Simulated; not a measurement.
Crystal: SnSe.

```
Sn Se
1.0
     0.00000    3.01000    3.01000
     3.01000    0.00000    3.01000
     3.01000    3.01000    0.00000
Sn Se
1 1
Direct
  0.00000 0.00000 0.00000
  0.50000 0.50000 0.50000
```

Measurements of this composition are mostly on another form, of space group No. 62.

```yaml
Program: an electronic-structure code
Task: single point
Functional: PBEsol
Potentials_or_basis: all-electron LAPW, scalar-relativistic
Cutoff: 190 eV (chosen from the basis error)
Basis_error_allowed: 0.001 eV/atom
k_mesh: 8 × 8 × 8
Occupations: fermi-dirac, width 0.05 eV
Spin: no spin polarisation
```

On this cell: pressure -1.9 GPa; band gap on the k mesh 0.65 eV, direct.

The same run follows on a disturbed copy (atoms moved at random, drawn with an rms of 0.05 Å):

```
Sn Se
1.0
     0.00000    3.01000    3.01000
     3.01000    0.00000    3.01000
     3.01000    3.01000    0.00000
Sn Se
1 1
Direct
  0.98160 0.00231 0.00640
  0.49638 0.50511 0.50362
```

Question: What changes?

Answer: The energy moves by -0.0 meV/atom; pressure -1.9 GPa; band gap on the k mesh 0.64 eV, direct.

Caveats: spin-orbit coupling is left out, which moves the levels of the heavy elements.

A k mesh can miss the band edges.

Timing: of two timed runs behind this (PBEsol single point; inputs of 2 atoms), the shorter took 7.4 s of wall time and the longer 61 s, on one thread of Arm Neoverse V2. Launch command: `dft run input.yaml --threads 1 --pin off --max-ram 3072MiB --backend cpu --events-out ev --progress --plain --runs-dir out`. The hosts were shared with other jobs. The program was a development build.
